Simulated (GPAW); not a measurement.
The system is PbO (Litharge).

```
Pb O
1.0
     3.99000    0.00000    0.00000
     0.00000    3.99000    0.00000
     0.00000    0.00000    5.01000
Pb O
2 2
Direct
  0.50000 0.00000 0.76000
  0.00000 0.50000 0.24000
  0.50000 0.50000 0.00000
  0.00000 0.00000 0.00000
```

Base run:

```yaml
Program: GPAW 26.7.0
Functional: LDA
Potentials_or_basis: PAW data sets generated in the run's folder for this functional
Cutoff: 800 eV
Basis: pw
k_mesh: 4 × 4 × 4
Occupations: fermi-dirac, width 0.05 eV
Spin: no spin polarisation
```

Its results: band gap on the k mesh 1.10 eV, indirect (least direct gap 2.07 eV); pressure -4.3 GPa; largest force 0.670 eV/Å.

The run is repeated on the same cell with these changes: potentials or basis from PAW data sets generated in the run's folder for this functional to the program's PAW data sets (release 1.2.1) made for this functional; cutoff from 800 eV to 600 eV; k mesh from 4 × 4 × 4 to 6 × 6 × 5. What comes out?

Band gap on the k mesh 1.10 eV, indirect (least direct gap 2.07 eV); pressure -6.6 GPa; largest force 0.668 eV/Å.

Caveats: spin-orbit coupling is left out, which as a rule narrows the gap of such compounds by several tenths of an eV; the cutoff is short for stress and forces, so pressures can be off by a GPa or more (some runs); an odd mesh through Γ misses points on the zone boundary, where band edges often lie (some runs).

Wall-clock times with 4 atoms in the input: LDA single point, 27 s on one thread of Intel Xeon 6975P-C (Granite Rapids); LDA band structure, 3.4 min on one thread of Intel Xeon Platinum 8488C (Sapphire Rapids). This isn't a like-for-like benchmark. The hosts were shared with other jobs, which can slow a run.
